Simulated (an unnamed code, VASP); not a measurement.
# Two plane-wave programs on Li2Se

```
Se Li
1.0
     0.00000    3.00250    3.00250
     3.00250    0.00000    3.00250
     3.00250    3.00250    0.00000
Se Li
1 2
Cartesian
  0.0000 0.0000 0.0000
  4.5038 4.5038 4.5038
  1.5012 1.5012 1.5012
```

Alike in both runs: task relaxation of cell and atoms; functional PBE; k mesh 8 × 8 × 8; occupations fermi-dirac, width 0.05 eV; no spin polarisation.

|  | VASP | unnamed code |
| --- | --- | --- |
| version | VASP 6.6.1 | unnamed code |
| potentials or method | VASP PAW PBE potentials, release 64 (Se_GW, Li_sv_GW) | unnamed-code PAW |
| plane-wave cutoff (eV) | 680 | 420 |
| valence electrons in the cell | 12 | 22 |

The unnamed code gave:

- gap on the k mesh at the Fermi level, each at its own relaxed structure (eV): 2.98
- relaxed volume (Å³/atom): 18.05
- relaxed cell length with the largest relative difference (Å): 4.246

**Question.** Estimate VASP's values.

**Answer.** gap on the k mesh at the Fermi level, each at its own relaxed structure (eV): 2.97; relaxed volume (Å³/atom): 18.05; relaxed cell length with the largest relative difference (Å): 4.246.

The two sets of potentials don't hold the same shells in valence.

Caveats: the relaxation stopped at its first step, so nothing moved (VASP); the plane-wave basis is chosen anew once the cell has moved, so the energies of steps on either side of that aren't comparable (unnamed code). A k mesh can miss the band edges.

Run times:

- unnamed code: 1.8 s of wall time on 2 threads of an Arm Neoverse V2, started by `dft run input.yaml --threads 2 --pin off --max-ram 5632MiB --backend cpu --events-out ev --progress --plain --runs-dir out`.

Each run was timed once on a host shared with other jobs, which can slow it. The unnamed code's time covers its whole relaxation, of 2 steps. The unnamed code was a development build. These times show the scale of the cost.
